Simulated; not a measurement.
The system is Zr2H2Pd.

```
CELL_PARAMETERS angstrom
-1.59472 1.59472 6.42269
1.59472 -1.59472 6.42269
1.59472 1.59472 -6.42269
ATOMIC_POSITIONS crystal
Pd 0.00000 0.00000 0.00000
Zr 0.35664 0.35664 0.00000
Zr 0.64336 0.64336 0.00000
H 0.25000 0.75000 0.50000
H 0.75000 0.25000 0.50000
```

The cell comes from a database or a generator and needn't be the stable form of this composition.

Base run:

```yaml
Program: an electronic-structure code
Functional: r2SCAN
Potentials_or_basis: built-in PAW
Cutoff: "500 eV (not typed: the program's choice for these potentials)"
k_mesh: 12 × 12 × 12
Occupations: fermi-dirac, width 0.05 eV
Spin: no spin polarisation
```

Its results: band gap on the k mesh none (metal or under the smearing width); pressure -2.1 GPa; largest force 0.005 eV/Å.

**Question.** The run is repeated on the same cell with these changes: functional from r2SCAN to PBEsol; cutoff from 500 eV (not typed: the program's choice for these potentials) to 420 eV (not typed: the program's choice for these potentials). What comes out?

**Answer.** Band gap on the k mesh none (metal or under the smearing width); pressure -5.7 GPa; largest force 0.056 eV/Å.

Caveats: the PAW data sets come from PBE, with cores solved anew for the run's functional, which leaves a small shift of forces and pressure.

Wall times with 5 atoms in the input: PBEsol band structure, 15 s; r2SCAN band structure, 34 s. They ran on 2 threads of Arm Neoverse V1. Launch command: `dft run input.yaml --threads 2 --pin off --max-ram 5632MiB --backend cpu --events-out ev --progress --plain --runs-dir out`. This isn't a like-for-like benchmark. The hosts were shared with other jobs. The program was a development build.
